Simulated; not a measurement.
**CdTe: what 6 defects on Te sites do to their neighbours**

Host: CdTe (zinc blende type, F-43m), a cell from the COD. Each run holds one defect in a supercell and relaxes the ions at the host's lattice; DFT with the program (plane waves and PAW, scalar-relativistic, PBE). Charged cells have a uniform background.

Problem. Rank the defects by the mean distance from the defect's site or atom to its neighbours, shortest first (in the host it is 2.72 Å).
A. Br for Te, cell charge +1
B. P for Te, cell charge -1
C. O for Te, cell charge 0
D. Cl for Te, cell charge +1
E. Se for Te, cell charge 0
F. Sb for Te, cell charge -1

Solution. C (2.22 Å), B (2.42 Å), E (2.58 Å), F (2.63 Å), D (2.71 Å), A (2.79 Å).

The neighbours move outwards for Br for Te (+1). They move inwards for O for Te, P for Te (-1), Se for Te and Sb for Te (-1). The widest shell is that of Br for Te (+1) (+2.6 %), the tightest that of O for Te (-18.5 %). Over the substituted atoms the rank correlation of the mean distance with the covalent radius of the new atom is 0.46; the charge of the cells differs too.

The perfect cells hold 54 atoms, so the defects feel their images. The calculated pressure of the neutral cells reaches 8 GPa. The atoms started on their sites, so minima off the site may be missed. Runs in which the defect rebuilt its surroundings (a neighbour moved by more than 0.75 Å, or the shell split) are left out, so the table shows the tamer cases.

Cost: 6 timed runs behind this (inputs of 54 atoms) needed 90 s to 4 min of wall time each (median 2.7 min), on 4 threads of various AMD EPYC and Intel Xeon processors. Launch command: `dft run input.yaml --threads 4 --pin off --max-ram 8192MiB --backend cpu --events-out ev --progress --plain --runs-dir out`. The machines were shared with other jobs. The program was a development build.
